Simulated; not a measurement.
A run of the program:

Contents of input.yaml:

```yaml
crystal:
  lattice:
    - [2.3988000139, 1.3849478338, 4.4627087]
    - [-2.3988000139, 1.3849478338, 4.4627087]
    - [0.0, -2.7698956675, 4.4627087]
  atoms:
    - { symbol: Al, position: [0.69319815, 0.69319815, 0.69319815] }
    - { symbol: Al, position: [0.30680185, 0.30680185, 0.30680185] }
    - { symbol: Al, position: [0.5, 0.5, 0.5] }
    - { symbol: Al, position: [0.0, 0.0, 0.0] }
    - { symbol: O, position: [0.10797252, 0.39603771, 0.72036147] }
    - { symbol: O, position: [0.27963853, 0.89202748, 0.60396229] }
    - { symbol: O, position: [0.60396229, 0.27963853, 0.89202748] }
    - { symbol: O, position: [0.39603771, 0.72036147, 0.10797252] }
    - { symbol: O, position: [0.72036147, 0.10797252, 0.39603771] }
    - { symbol: O, position: [0.89202748, 0.60396229, 0.27963853] }
hamiltonian:
  xc: pbe
  pseudopotentials: { kind: paw, accuracy: standard }
kpoints:
  mp_grid: { grid: [7, 7, 7] }
scf:
  occupations: { method: fermi_dirac, width: 0.05 }
output:
  forces: true
  stress: true
  eigenvalues: true
  write_density: true
  write_potential: true
  elf: true
  volumetric_format: npy
relax:
  f_tol: 0.01
  max_steps: 40
  cell: { stress_tol: 0.05 }
```

Potentials or basis: SSSP efficiency PAW.

Launch:

```bash
$ dft run input.yaml --threads 4 --pin off --max-ram 11264MiB --backend cpu --events-out ev --progress --plain --runs-dir out
```

Hardware: 4 threads of Arm Neoverse V2, on a shared host.

Task: How long does it take, and how much memory?

Result: Run time: 35 s on 4 threads of Arm Neoverse V2, on a shared host, peak memory 0.97 GiB. Counts: scf iterations 32, plane waves 3763, k points 60, bands 34, ion steps 6.
